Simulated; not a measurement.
A relaxed cell of InGaTe₂ is given with its symmetry left out. The cell was found from a structure generator's guess, not taken from experiment.

These are results of an electronic-structure code, DFT PBE, scalar-relativistic, plane waves, PAW, not measurements. Cutoff 420 eV, Γ-centred mesh, Gaussian smearing, no spin polarisation.

```
CELL_PARAMETERS angstrom
5.45906 0.00000 0.00000
-2.72953 4.72769 0.00000
0.00000 0.00000 5.44486
ATOMIC_POSITIONS crystal
In 0.00000 0.00000 0.00000
Ga 0.00000 0.00000 0.50000
Te 0.33333 0.66667 0.50000
Te 0.66667 0.33333 0.50000
```

The zero of energy is the elements' standard structures at the same level; no fitted shifts are applied.

(1) What space group does it have?

(2) What is its formation energy per atom?

(3) Is it a metal?

Answers

(1) P6/mmm (No. 191). Conventional cell: a = 5.459 Å, c = 5.445 Å. Around In lie 2 Ga at 2.72 Å; Ga has 2 In at 2.72 Å and 6 Te at 3.15 Å; Te has 3 Ga at 3.15 Å and 3 Te at 3.15 Å.

(2) +0.20 eV/atom. A positive value: parting into the elements would lower its energy.

(3) Yes, bands cross the Fermi level on the 12×12×8 mesh.

The last run used a 12×12×8 mesh (in the run's order of axes) for its 4-atom cell and Gaussian smearing of 0.10 eV. Spin–orbit coupling, which can matter for Te, is left out. The reference form of Te is held partly by dispersion forces, which this level lacks. A structure relaxed within its symmetry needn't be a true minimum. Another cell of InGaTe2 relaxed alike, in I4/mcm (a Materials Project cell), lies 0.50 eV/atom lower, so this cell isn't the stable form at this level.

Wall time of the runs, where recorded: PBE single point (4 atoms), 3.9 s; PBE cell relaxation (3 runs, 4 to 8 atoms), 43 to 85 s each. They ran on one thread of Intel Xeon 6975P-C (Granite Rapids). Launch command: `dft run input.yaml --threads 1 --pin off --max-ram 2560MiB --backend cpu --events-out ev --progress --plain --runs-dir out`. Each time covers all that its run computed. The hosts were shared, so the times are rough. The program was a development build.
